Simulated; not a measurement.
## Relativistic treatment of LaHg

```
La Hg
1.0
     3.89794    0.00000    0.00000
     0.00000    3.89794    0.00000
     0.00000    0.00000    3.89794
La Hg
1 1
Direct
  0.50000 0.50000 0.50000
  0.00000 0.00000 0.00000
```

Atoms are numbered in the order listed.

The cell is the one relaxed in the Materials Project (mp-734), not relaxed further here; entries there can be hypothetical.

One fixed cell is solved with PBE by full-potential LAPW under different relativistic treatments. Pressure is positive in compression.

Settings: a Γ-centred 9×9×9 k mesh, Fermi–Dirac smearing of 0.05 eV, basis error target 1 meV/atom, no spin polarisation.

```tsv
setting	P (GPa)
scalar-relativistic	0.84
non-relativistic	?
with spin–orbit coupling	?
scalar-relativistic, inner shells corrected to Dirac	0.86
```

(1) Give the missing entry: row "non-relativistic", column "P (GPa)".

(2) Fill in "P (GPa)" for the row "with spin–orbit coupling".

Answers

(1) 6.90.

(2) 0.29.

Run times: 4 timed runs behind this (inputs of 2 atoms) took 15 s to 3.3 min of wall time each, on one thread of Arm Neoverse V2 (where recorded). Some hosts were shared with other jobs. The program was a development build.
